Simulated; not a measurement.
Computed properties of ZrV2

```
Zr V
1.0
     0.00000    3.71950    3.71950
     3.71950    0.00000    3.71950
     3.71950    3.71950    0.00000
Zr V
2 4
Direct
  0.50000 0.50000 0.50000
  0.75000 0.75000 0.75000
  0.12500 0.12500 0.12500
  0.62500 0.12500 0.12500
  0.12500 0.12500 0.62500
  0.12500 0.62500 0.12500
```

Atoms are numbered in the order listed.

The cell comes from COD entry 1539828, which wasn't checked; take it as a given geometry.

Methods: DFT, PBE, all-electron LAPW, scalar-relativistic; DFT, PBE, PAW with the program's default frozen-core files, scalar-relativistic.

For LAPW: a Γ-centred 7×7×7 k mesh, Fermi–Dirac smearing of 0.03 eV, basis error target 1 meV/atom, spin-polarised from start moments V3 1.5, V4 1.5, V5 1.5, V6 1.5 μB (the moments died away, and the run ended non-magnetic). PAW takes a cutoff of 420 eV at this cell. The runs share mesh, smearing and spin set-up. Values come from LAPW unless marked.

* Pressure at this cell: -4.65 GPa
* Band gap: none: bands cross the Fermi level, a metal
* Density of states at the Fermi level (0.2 eV bin): 12.68 states/eV per cell
* Löwdin charges (with 0.55 e of the cell spilling out of the atomic basis, so their sizes and signs hang on that basis): Zr1 -0.07, V3 0.17 e
* Bader charges (from the PAW run): Zr1 +0.80, V3 -0.40 e
* Volume per atom: 17.15 Å³

Cost: of two timed runs behind this (inputs of 6 atoms), the shorter needed 24 s of wall time and the longer 76 s, on 2 threads (processor not recorded). The program was a development build.
